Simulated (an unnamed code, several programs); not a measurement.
A 5-atom cell of CsGeBr3 (R3m) from a materials database, relaxed with r2SCAN in the unnamed code (plane waves, PAW): space group R3m (No. 160), trigonal; a = 7.958 Å, c = 10.176 Å in the conventional setting, 37.20 Å³ an atom. Cs has 12 Br at 3.98–4.14 Å; Ge has 6 Br at 2.53–3.20 Å; Br has 2 Ge at 2.53–3.20 Å and 4 Cs at 3.98–4.14 Å. The cell was then scaled with its shape and fractional coordinates held, which makes it stiffer than a relaxed compression. (Simulation; spin polarisation is off.)

```csv
V (Å³/atom),E (meV/atom)
34.972,10.35
36.088,2.45
37.204,0.00
39.437,8.29
```

Question: Pass a cubic E = c₀ + c₁u + c₂u² + c₃u³, with u = V − 36.925 Å³, through these points.

Answer: c₀ = 0.14, c₁ = -1.056, c₂ = 1.950, c₃ = -0.0949 (meV and Å³).

Question: Where is the minimum, and what bulk modulus follows?

Answer: dE/du = 0 at u = +0.276, so V₀ = 37.20 Å³. B = V₀ d²E/dV² = 37.20 × (2c₂ + 6c₃u) = 37.20 × 3.742 = 139 meV/Å³, and 1 meV/Å³ is 0.16022 GPa: 22 GPa. A third-order Birch-Murnaghan fit to all five points gives 37.21 Å³ and 22 GPa.

Question: Predict the energy and the pressure at the withheld volume, 38.320 Å³.

Answer: With u = +1.395: E ≈ 2.20 meV and P = −dE/dV ≈ -0.61 GPa. The run gives 2.18 meV and, from its stress, -0.61 GPa.

Cost: 5 of the runs behind this (r2SCAN single point; inputs of 5 atoms) took 7.6 to 7.9 s of wall time each (median 7.7 s), on 2 threads of Arm Neoverse V2. Launch command: `dft run input.yaml --threads 2 --pin off --max-ram 3686MiB --backend cpu --events-out ev --progress --plain --runs-dir out`. The hosts were shared, so the times are rough. The unnamed code was a development build.
